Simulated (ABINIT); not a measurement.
# SnS2 (Berndtite-2T) (P-3m1) in ABINIT: notebook

One crystal, SnS2 (Berndtite-2T), is run at these levels: PBEsol; tasks: relaxation of cell and atoms, single point.

Program: ABINIT 10.8.3 (patched build). These are calculated values, not measurements. Logs are shortened: lines on timing, memory, paths and dates and some standing lists are left out, and cuts for length are marked. The log counts tension as positive stress, the text compression.

## (1) The structure

It takes space group P-3m1 (No. 164, trigonal). Conventional cell: a = 3.639 Å, b = 3.639 Å, c = 5.868 Å, α = 90.00°, β = 90.00°, γ = 120.00°. Sn (site symmetry -3m) has 6 S at 2.56 Å as nearest neighbours. Around S (site symmetry 3m) lie 3 Sn at 2.56 Å.

## (2) Relaxation of cell and atoms, PBEsol

Contents of run.abi:

```
# Pseudopotentials
pp_dirpath "./"
pseudos "Sn.upf, S.upf"

# Structure
acell 3*1.0 Angstrom
rprim
     3.6390000000     0.0000000000     0.0000000000
    -1.8195000000     3.1514664444     0.0000000000
     0.0000000000     0.0000000000     5.8680000000
ntypat 2
znucl 50 16
natom 3
typat 1 2 2
chkprim 0
chksymtnons 0
tolsym 1.0e-6
xred
            0.0            0.0            0.0
            2/3            1/3            3/4
            1/3            2/3            1/4

# Plane-wave basis
ecut 32.0
ecutsm 0.5

# k points
kptopt 1
ngkpt 6 6 4
nshiftk 1
shiftk 0.0 0.0 0.0

# Exchange and correlation
ixc -116133

# Bands and occupations
nband 17
occopt 3
tsmear 0.05 eV

# SCF cycle
nstep 80
tolvrs 1.0e-12

# Output
iomode 3
prteig 0
prtebands 0
prtwf 0
prtden 0

# Relaxation
ionmov 22
optcell 2
ntime 50
tolmxf 2.0e-5
dilatmx 1.08
```

Potentials or basis: PseudoDojo NC SR PBEsol v0.4.1 standard.

Started as:

```sh
$ abinit run.abi > log 2>&1
```

run.abo:

```text
.Version 10.8.3 of ABINIT
 Symmetries : space group P-3 m 1 (#164); Bravais hP (primitive hexag.)
================================================================================
 Values of the parameters that define the memory need of the present run
     intxc =       0    ionmov =      22      iscf =       7    lmnmax =       6
     lnmax =       6     mgfft =      64  mpssoang =       3    mqgrid =    3050
     natom =       3  nloc_mem =       1    nspden =       1   nspinor =       1
    nsppol =       1      nsym =      12    n1xccc =    2501    ntypat =       2
    occopt =       3   xclevel =       2
       mpw =        4984          nfft =      102400          nkpt =          24
================================================================================
================================================================================

--------------------------------------------------------------------------------
------------- Echo of variables that govern the present computation ------------
--------------------------------------------------------------------------------
 -outvars: echo values of preprocessed input variables --------
            acell      1.8897261259E+00  1.8897261259E+00  1.8897261259E+00 Bohr
              amu      1.18710000E+02  3.20660000E+01
          chkprim           0
      chksymtnons           0
          dilatmx      1.08000000E+00
             ecut      3.20000000E+01 Hartree
           ecutsm      5.00000000E-01 Hartree
           ionmov          22
              ixc     -116133
         kptrlatt        6    0    0      0    6    0      0    0    4
          kptrlen      4.12602802E+01
            natom           3
            nband          17
            ngfft          40      40      64
             nkpt          24
            nstep          80
             nsym          12
            ntime          50
           ntypat           2
           occopt           3
          optcell           2
           prtden           0
        prtebands           0
           prteig           0
            prtwf           0
            rprim      3.6390000000E+00  0.0000000000E+00  0.0000000000E+00
                      -1.8195000000E+00  3.1514664444E+00  0.0000000000E+00
                       0.0000000000E+00  0.0000000000E+00  5.8680000000E+00
          spgroup         164
           tolmxf      2.00000000E-05
           tolsym      1.00000000E-06
           tolvrs      1.00000000E-12
           tsmear      1.83746611E-03 Hartree
            typat      1  2  2
           xangst      0.0000000000E+00  0.0000000000E+00  0.0000000000E+00
                       1.8195000000E+00  1.0504888148E+00  4.4010000000E+00
                      -6.7335026444E-17  2.1009776296E+00  1.4670000000E+00
            xcart      0.0000000000E+00  0.0000000000E+00  0.0000000000E+00
                       3.4383566861E+00  1.9851361583E+00  8.3166846801E+00
                      -1.2724475866E-16  3.9702723166E+00  2.7722282267E+00
             xred      0.0000000000E+00  0.0000000000E+00  0.0000000000E+00
                       6.6666666667E-01  3.3333333333E-01  7.5000000000E-01
                       3.3333333333E-01  6.6666666667E-01  2.5000000000E-01
            znucl       50.00000   16.00000

================================================================================

 chkinp: Checking input parameters for consistency.

================================================================================
== DATASET  1 ==================================================================

--- !DatasetInfo
iteration_state: {dtset: 1, }
dimensions: {natom: 3, nkpt: 24, mband: 17, nsppol: 1, nspinor: 1, nspden: 1, mpw: 4984, }
cutoff_energies: {ecut:  32.0, pawecutdg:  -1.0, }
electrons: {nelect:   2.60000000E+01, charge:   0.00000000E+00, occopt:   3.00000000E+00, tsmear:   1.83746611E-03, }
meta: {optdriver: 0, ionmov: 22, optcell: 2, iscf: 7, paral_kgb: 0, }
...

 Real(R)+Recip(G) space primitive vectors, cartesian coordinates (Bohr,Bohr^-1):
 R(1)=  6.8767134  0.0000000  0.0000000  G(1)=  0.1454183  0.0839573  0.0000000
 R(2)= -3.4383567  5.9554085  0.0000000  G(2)=  0.0000000  0.1679146  0.0000000
 R(3)=  0.0000000  0.0000000 11.0889129  G(3)=  0.0000000  0.0000000  0.0901802
 Unit cell volume ucvol=  4.5413131E+02 bohr^3
 Angles (23,13,12)=  9.00000000E+01  9.00000000E+01  1.20000000E+02 degrees

 getcut: wavevector=  0.0000  0.0000  0.0000  ngfft=  40  40  64
         ecut(hartree)=     37.325   => boxcut(ratio)=   2.09859

--- Pseudopotential description ------------------------------------------------
- pspini: atom type   1  psp file is ./Sn.upf
  50.00000  14.00000  180301                  znucl, zion, pspdat
12 -116133 2 -1 1628                          pspcod,pspxc,lmax,lloc,mmax
     nproj     2     2     2

- pspini: atom type   2  psp file is ./S.upf
  16.00000   6.00000  180301                  znucl, zion, pspdat
12 -116133 2 -1 1146                          pspcod,pspxc,lmax,lloc,mmax
     nproj     2     2     2

   1.29694947E+03                                ecore*ucvol(ha*bohr**3)
--------------------------------------------------------------------------------

================================================================================

=== [ionmov=22] Limited-memory Broyden-Fletcher-Goldfarb-Shanno method
================================================================================

--- Iteration: ( 1/50) Internal Cycle: (1/1)
--------------------------------------------------------------------------------

---SELF-CONSISTENT-FIELD CONVERGENCE--------------------------------------------

--- !BeginCycle
iteration_state: {dtset: 1, itime: 1, icycle: 1, }
solver: {iscf: 7, nstep: 80, nline: 4, wfoptalg: 0, }
tolerances: {tolvrs: 1.00E-12, }
...
[... 936 lines left out ...]
  6.91219668283475E+00  0.00000000000000E+00  0.00000000000000E+00
 -3.45609834141737E+00  5.98613792334342E+00  0.00000000000000E+00
  0.00000000000000E+00  0.00000000000000E+00  1.14525565666120E+01
 Unitary Cell Volume (ucvol) [Bohr^3]=  4.73876586861471E+02
 Angles (23,13,12)= [degrees]
  9.00000000000000E+01  9.00000000000000E+01  1.19999999999776E+02
 Lengths [Bohr]
  6.91219668283475E+00  6.91219668288151E+00  1.14525565666120E+01
 Stress tensor in cartesian coordinates (strten) [Ha/bohr^3]
 -1.97816814578172E-08  0.00000000000000E+00  0.00000000000000E+00
  0.00000000000000E+00 -1.97817856522481E-08  0.00000000000000E+00
  0.00000000000000E+00  0.00000000000000E+00 -1.48095425245125E-07
 Total energy (etotal) [Ha]= -1.00708467673073E+02

 Difference of energy with previous step (new-old):
           Absolute (Ha)=-5.03130E-07
           Relative     =-4.99591E-09

 At Broyd/MD step   9, gradients are converged :
  max grad (force/stress) = 1.4810E-05 < tolmxf= 2.0000E-05 ha/bohr (free atoms)

================================================================================

 ----iterations are completed or convergence reached----

 Mean square residual over all n,k,spin=   32.810E-11; max=  12.567E-08
 reduced coordinates (array xred) for    3 atoms
      -0.000000000000      0.000000000000      0.000000000000
       0.666666666667      0.333333333333      0.756697081659
       0.333333333333      0.666666666667      0.243302918341
 rms dE/dt=  5.4745E-05; max dE/dt=  1.1613E-04; dE/dt below (all hartree)
    1       0.000000000000      0.000000000000      0.000000000000
    2      -0.000000000000      0.000000000000      0.000116131620
    3       0.000000000000     -0.000000000000     -0.000116131620

 cartesian coordinates (angstrom) at end:
    1     -0.00000000000000     0.00000000000000     0.00000000000000
    2      1.82888847967699     1.05590925606884     4.58591116071325
    3      0.00000000000000     2.11181851213768     1.47452077680385

 cartesian forces (hartree/bohr) at end:
    1      0.00000000000000     0.00000000000000    -0.00000000000000
    2      0.00000000000000    -0.00000000000000    -0.00001014023543
    3     -0.00000000000000     0.00000000000000     0.00001014023543
 frms,max,avg= 4.7801528E-06 1.0140235E-05   0.000E+00  0.000E+00  0.000E+00 h/b

 cartesian forces (eV/Angstrom) at end:
    1      0.00000000000000     0.00000000000000    -0.00000000000000
    2      0.00000000000000    -0.00000000000000    -0.00052143187096
    3     -0.00000000000000     0.00000000000000     0.00052143187096
 frms,max,avg= 2.4580534E-04 5.2143187E-04   0.000E+00  0.000E+00  0.000E+00 e/A
 length scales=  6.912196682835  6.912196682882 11.452556566612 bohr
              =  3.657776959354  3.657776959379  6.060431937517 angstroms
 Fermi (or HOMO) energy (hartree) =   0.14389   Average Vxc (hartree)=  -0.35932
 Eigenvalues (hartree) for nkpt=  24  k points:
 kpt#   1, nband= 17, wtk=  0.00694, kpt=  0.0000  0.0000  0.0000 (reduced coord)
  -0.64726   -0.64726   -0.64564   -0.64467   -0.64467   -0.38448   -0.31102   -0.08394
   0.09758    0.09758    0.10853    0.10853    0.11604    0.18704    0.25068    0.31546
   0.31546
      occupation numbers for kpt#   1
   2.00000    2.00000    2.00000    2.00000    2.00000    2.00000    2.00000    2.00000
   2.00000    2.00000    2.00000    2.00000    2.00000    0.00000    0.00000    0.00000
   0.00000
 prteigrs : prtvol=0 or 1, do not print more k-points.

--- !EnergyTerms
iteration_state     : {dtset: 1, itime: 9, icycle: 1, }
comment             : Components of total free energy in Hartree
kinetic             :  5.49339542762211E+01
hartree             :  2.97627481672280E+01
xc                  : -2.81434449438048E+01
Ewald energy        : -5.67308028655628E+01
psp_core            :  2.73689290250893E+00
local_psp           : -8.38933215533239E+01
non_local_psp       : -1.93744936516792E+01
internal            : -1.00708467668413E+02
'-kT*entropy'       : -4.66034772932691E-09
total_energy        : -1.00708467673073E+02
total_energy_eV     : -2.74041701209288E+03
band_energy         : -7.43933013864125E+00
...

 rms coord change=  3.1570E-03   atom, delta coord (reduced):
     1       -0.000000000000      0.000000000000      0.000000000000
     2        0.000000000000      0.000000000000      0.006697081659
     3        0.000000000000      0.000000000000     -0.006697081659

 Cartesian components of stress tensor (hartree/bohr^3)
  sigma(1 1)= -1.97816815E-08  sigma(3 2)=  0.00000000E+00
  sigma(2 2)= -1.97817857E-08  sigma(3 1)=  0.00000000E+00
  sigma(3 3)= -1.48095425E-07  sigma(2 1)=  0.00000000E+00

-Cartesian components of stress tensor (GPa)         [Pressure=  1.8404E-03 GPa]
- sigma(1 1)= -5.81997162E-04  sigma(3 2)=  0.00000000E+00
- sigma(2 2)= -5.82000227E-04  sigma(3 1)=  0.00000000E+00
- sigma(3 3)= -4.35711784E-03  sigma(2 1)=  0.00000000E+00

== END DATASET(S) ==============================================================
================================================================================

 -outvars: echo values of variables after computation  --------
            acell      6.9121966828E+00  6.9121966829E+00  1.1452556567E+01 Bohr
           etotal     -1.0070846767E+02
            fcart      5.1939980814E-29  2.9987561904E-29 -0.0000000000E+00
                       5.1939980814E-28 -5.9975123808E-29 -1.0140235432E-05
                      -5.7133978895E-28  2.9987561904E-29  1.0140235432E-05
            rprim      1.0000000000E+00  0.0000000000E+00  0.0000000000E+00
                      -5.0000000000E-01  8.6602540379E-01  0.0000000000E+00
                       0.0000000000E+00  0.0000000000E+00  1.0000000000E+00
           strten     -1.9781681458E-08 -1.9781785652E-08 -1.4809542525E-07
                       0.0000000000E+00  0.0000000000E+00  0.0000000000E+00
           xangst     -9.5269710534E-27  8.2838833375E-27  5.6220108966E-18
                       1.8288884797E+00  1.0559092561E+00  4.5859111607E+00
                       5.5898923482E-16  2.1118185121E+00  1.4745207768E+00
             xred     -1.2970361045E-27  2.6150868836E-27  9.2765844985E-19
                       6.6666666667E-01  3.3333333333E-01  7.5669708166E-01
                       3.3333333333E-01  6.6666666667E-01  2.4330291834E-01
 Calculation completed.
```

Run time: 6.3 min. Hardware: 1 thread of AMD EPYC 9R45 (Zen 5), shared host; peak memory 0.12 GiB.

Results:

```
Free energy                            : -2740.4170 eV
Relaxed volume                         : 23.41 Å³/atom
Relaxed cell                           : a = 3.658 Å, b = 3.658 Å, c = 6.060 Å, α = 90.00°, β = 90.00°, γ = 120.00°
Space group after relaxing (to 0.05 Å) : P-3m1 (No. 164)
Energy gained by relaxing              : 2.5 meV/atom
Ionic steps                            : 9
Pressure after relaxing                : 0.0 GPa
Band gap on the k mesh                 : 1.47 eV, indirect (least direct gap 1.80 eV)
```

Step by step:
```
step  energy change (eV)  largest force (eV/Å)  pressure (GPa)  volume (Å³)
   1              0.0000                0.1345            1.48        67.30
   2             -0.0027                0.0741            1.02        67.60
   3             -0.0056                0.0290            0.10        68.45
   4             -0.0059                0.0207           -0.03        68.70
   5             -0.0062                0.0084           -0.06        68.95
   6             -0.0071                0.0070           -0.04        69.59
   7             -0.0074                0.0164           -0.09        70.15
   8             -0.0074                0.0069            0.03        70.30
   9             -0.0075                0.0005            0.00        70.22
```

Final structure:
```
Sn S
1.0
     3.65778    0.00000    0.00000
    -1.82889    3.16773    0.00000
     0.00000    0.00000    6.06043
Sn S
1 2
Direct
  0.00000 0.00000 0.00000
  0.66667 0.33333 0.75670
  0.33333 0.66667 0.24330
```

Caveat: spin-orbit coupling is left out, which moves the levels of the heavy elements; this functional lacks dispersion, which binds the layers, so the pressure and a relaxed spacing across them are unreliable.

[end of part 1 of 2]
